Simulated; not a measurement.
Runs of the program on LaS. It takes space group Fm-3m (No. 225, cubic). Conventional cell: a = 5.854 Å, b = 5.854 Å, c = 5.854 Å, α = 90.00°, β = 90.00°, γ = 90.00°. La (site symmetry m-3m) is surrounded by 6 S at 2.93 Å. Around S (site symmetry m-3m) lie 6 La at 2.93 Å.

```tsv
task	level	potentials or basis	spin	U	cell	k mesh	cutoff (eV)	smearing	start of the occupations	double counting	hubbard projectors	crystal symmetry	basis xc grid	basis error allowed	other keys	mesh quality	gap on the mesh (eV)	pressure (GPa)	moment (μB)
density of states	LDA+U	all-electron LAPW, scalar-relativistic	off	La f U = 4 eV	as given	8 × 8 × 8	155	tetrahedron	auto	amf	ortho-atomic	-	-	0.002 eV/atom	-	not flagged	none	-3.8	-
relaxation of the atoms	LDA+U	all-electron LAPW, Dirac moment of small components	collinear, ferromagnetic start	La f U = 8 eV	atoms relaxed from: atoms moved at random, drawn with an rms of 0.02 Å	4 × 4 × 4	-	fermi-dirac 0.05 eV	random	fll	atomic	-	-	0.0005 eV/atom	-	coarse	none	0.7	0.00
electrostatic potential	PBEsol+D4	all-electron PAW datasets made for the crystal	off	-	as given	8 × 8 × 8	280	methfessel-paxton 0.1 eV	-	-	-	-	-	-	-	not flagged	none	-3.5	-
density of states	PBEsol+D4	all-electron PAW datasets made for the crystal	collinear, ferromagnetic start	-	volume scaled by 1.04	8 × 8 × 8	260	fermi-dirac 0.025 eV	-	-	-	-	-	-	-	not flagged	none	-6.2	0.00
density of states	B88-PBE	all-electron PAW datasets made for the crystal	off	-	as given	8 × 8 × 8	280	tetrahedron	-	-	-	-	-	-	-	not flagged	none	1.0	-
single point	PBE	all-electron LAPW, scalar-relativistic	off	-	as given	4 × 4 × 4	155	fermi-dirac 0.03 eV	-	-	-	-	-	0.002 eV/atom	-	coarse	none	(a)	-
band structure	r2SCAN+D3(BJ)+ATM+U	all-electron LAPW, scalar-relativistic	off	La f U = 8 eV	cell squeezed	8 × 8 × 8	159	fermi-dirac 0.05 eV	auto	fll	ortho-atomic	detect False	4	0.002 eV/atom	crystal.symmetry = detect False; basis.xc_grid = 4	not flagged	-	(b)	-
```

Problem. Fill in the values left out.

Solution. (a) 1.3; (b) 7.1.

Caveats: some runs use coarse meshes; the program warned that the printed levels may be off, so bands, gaps and densities of states are rough (some runs); U is the effective U less J, on atomic orbitals that reach past the spheres (some runs); pairwise dispersion overbinds metals, which lowers pressure and volume (some runs); U without spin polarisation on a metal has little footing (some runs); with tetrahedron occupations forces and stress needn't match the slope of the energy (some runs); the k mesh is thin for a metal, which can move the energy by tens of meV per atom (some runs); the starting moments weren't kept (some runs).

A k mesh can miss the band edges, and the runs leave out spin-orbit coupling on La.

A gap of «none» marks a metal or a gap under the smearing width.

The runs don't all hold the same shells in valence.

Run times: 7 timed runs behind this (inputs of 2 atoms) needed 2 to 49 s of wall time each (median 4.9 s), on 2 threads of various AMD EPYC and Intel Xeon processors. For example: PBE single point, 2 s; LDA+U relaxation, 16 s. Launch command of the longest: `dft run input.yaml --threads 2 --pin off --max-ram 5120MiB --backend cpu --events-out ev --progress --plain --runs-dir out`. Each time covers all that its run computed. The hosts were shared with other jobs. The program was a development build.
